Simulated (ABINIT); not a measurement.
# Al2O3: band structure with PBEsol

Crystal: Al2O3.

```
Al O
1.0
     2.39880    1.38495    4.46271
    -2.39880    1.38495    4.46271
     0.00000   -2.76990    4.46271
Al O
4 6
Cartesian
  0.0000 0.0000 9.2806
  0.0000 0.0000 4.1075
  0.0000 0.0000 6.6941
  0.0000 0.0000 0.0000
  -0.6910 -1.2973 5.4640
  -1.4690 -0.0502 7.9241
  0.7780 -1.2471 7.9241
  -0.7780 1.2471 5.4640
  1.4690 0.0502 5.4640
  0.6910 1.2973 7.9241
```

Measurements of this composition are mostly on another form, of space group No. 167.

- Program: ABINIT 10.8.3 (patched build)
- Task: band structure
- Functional: PBEsol
- Potentials or basis: JTH PAW PBE v2.0
- Cutoff: 626 eV
- k mesh: 7 × 7 × 7
- Occupations: fermi-dirac, width 0.05 eV
- Spin: no spin polarisation
- Fine-grid cutoff: 1224.51 eV

| Quantity | Value |
| --- | --- |
| Pressure | 3.9 GPa |
| Largest force | 0.197 eV/Å |
| Band gap on the k mesh | 5.95 eV, indirect (least direct gap 5.97 eV) |
| Band gap along the path | 5.96 eV, indirect (least direct gap 5.97 eV) |
| Valence electrons inside the program's atomic spheres | Al 0.92, 0.83, 0.87; O 4.66 |

Forces on the atoms (eV/Å):
```
Al   0.000  0.000 -0.019
Al   0.000  0.000  0.019
Al   0.000  0.000  0.000
Al   0.000  0.000  0.000
O    0.097 -0.035  0.168
O    0.018 -0.102 -0.168
O    0.079  0.066 -0.168
O   -0.079 -0.066  0.168
O   -0.018  0.102  0.168
O   -0.097  0.035 -0.168
```

Stress tensor (GPa, compression positive):
```
4.02 0.00 0.00
0.00 4.02 0.00
0.00 0.00 3.61
```

Levels at the corners of the path, in eV from the valence-band top:
| point | band 20 | band 21 | band 22 | band 23 | band 24 | band 25 | band 26 | band 27 | band 28 | band 29 |
| --- | --- | --- | --- | --- | --- | --- | --- | --- | --- | --- |
| Γ | -0.76 | -0.76 | -0.03 | -0.01 | -0.01 | 5.96 | 8.86 | 10.79 | 11.57 | 11.57 |
| L | -0.99 | -0.98 | -0.88 | -0.21 | -0.21 | 9.02 | 9.16 | 9.37 | 9.59 | 11.48 |
| B1 | -1.03 | -0.84 | -0.77 | -0.50 | -0.29 | 9.07 | 9.37 | 9.73 | 10.14 | 10.29 |

Wall time 3 min on 1 thread of AMD EPYC 9R45 96-Core Processor (Zen 5) (shared host), peak memory 0.28 GiB.

Caveat: the PAW data sets were made with another functional, which shifts forces and pressure a little. A hybrid or GW would open this gap; PBEsol tends to underestimate it.
